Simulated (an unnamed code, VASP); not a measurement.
Two plane-wave programs on MgTe

```
Mg Te
1.0
     0.00000    2.97240    2.97240
     2.97240    0.00000    2.97240
     2.97240    2.97240    0.00000
Mg Te
1 1
Direct
  0.00000 0.00000 0.00000
  0.50000 0.50000 0.50000
```

The cell comes from a database or a generator and needn't be the stable form of this composition.

Alike in both runs: task single point; functional PBE; k mesh 10 × 10 × 10; occupations gaussian, width 0.05 eV; no spin polarisation.

|  | VASP | unnamed code |
| --- | --- | --- |
| version | VASP 6.6.1 | unnamed code |
| potentials or method | VASP PAW PBE potentials, release 64 (Mg, Te) | scalar-relativistic, plane waves, PAW |
| plane-wave cutoff (eV) | 520 | 420 |
| valence electrons in the cell | 8 | 26 |

```tsv
	VASP	unnamed code	unnamed code less VASP
gap on the k mesh at the Fermi level (eV)	0.44	0.46	+0.023
least direct gap on the mesh (eV)	2.19	2.20	+0.012
pressure (GPa)	0.7	0.7	+0.06
```

The two sets of potentials don't hold the same shells in valence.

Caveats: spin-orbit coupling is left out, which moves the levels of the heavy elements. A k mesh can miss the band edges. A hybrid or GW would open this gap; PBE tends to underestimate it.
